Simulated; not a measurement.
**SiNi3: the effect of functional**

The system is SiNi3.

```
CELL_PARAMETERS angstrom
3.58861 0.00000 0.00000
0.00000 3.58861 0.00000
0.00000 0.00000 3.58861
ATOMIC_POSITIONS crystal
Ni 0.50000 0.50000 0.00000
Ni 0.50000 0.00000 0.50000
Ni 0.00000 0.50000 0.50000
Si 0.00000 0.00000 0.00000
```

The cell isn't the ideal one: volume scaled by 1.04.

Alike in all runs:

```yaml
Program: an electronic-structure code
Task: single point
Potentials_or_basis: all-electron LAPW, scalar-relativistic
Cutoff: 274 eV (chosen from the basis error)
Basis_error_allowed: 0.002 eV/atom
k_mesh: 8 × 8 × 8
Occupations: fermi-dirac, width 0.05 eV
Spin: collinear spin, ferromagnetic start
Starting_moments: "[1.0, 1.0, 1.0, 0.0] μB"
```

One run gave: pressure -20.2 GPa; moment 0.00 μB. Which functional did it use?
A. r2SCAN
B. LDA
C. PBEsol

C.

```tsv
functional	pressure (GPa)	moment (μB)
LDA	-25.8	0.00
PBEsol	-20.2	0.00
r2SCAN	-19.7	0.20
```

Caveats: the starting moments weren't kept.

Wall-clock times with 4 atoms in the input: LDA single point, 17 s; PBEsol single point, 17 s; r2SCAN single point, 40 s. They ran on 4 threads of Arm Neoverse V1. This isn't a like-for-like benchmark. The hosts were shared, so the times are rough. The program was a development build.
